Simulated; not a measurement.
# GaAs: equation of state with BLYP+D4

GaAs:

```xyz
4
Lattice="3.9936 0.0000 0.0000 -1.9968 3.4586 0.0000 0.0000 0.0000 6.5861" Properties=species:S:1:pos:R:3 pbc="T T T"
As    1.9968    1.1529    5.7564
As    0.0000    2.3057    2.4633
Ga    1.9968    1.1529    3.2929
Ga    0.0000    2.3057    6.5860
```

Measurements of this composition are mostly on another form, of space group No. 216.

```json
{"Program": "unnamed code", "Task": "equation of state", "Functional": "BLYP", "Dispersion": "D4", "Potentials or basis": "built-in PAW", "Cutoff": "420 eV", "Density cutoff": "1680 eV", "k mesh": "8 × 8 × 4", "Occupations": "fermi-dirac, width 0.05 eV", "Spin": "no spin polarisation"}
```

```yaml
Equilibrium_volume: 22.87 Å³/atom
Bulk_modulus_at_fixed_shape_and_positions: 65 GPa
Pressure_derivative_of_the_bulk_modulus: 5.2
```

Energy against volume, from the lowest point:
```csv
volume (Å³/atom),energy (meV/atom)
21.377,22.72
21.832,10.46
22.287,3.07
22.742,0.00
23.197,0.77
23.652,4.92
24.106,12.04
```

All runs of the series together: 37 s on 2 threads of Arm Neoverse V1 (shared host).

Caveat: the potentials were made for another functional, which shifts forces and pressure; the cell was scaled at fixed shape and fractional positions, which overstates the stiffness of a crystal with free parameters, most of all of layers and chains.
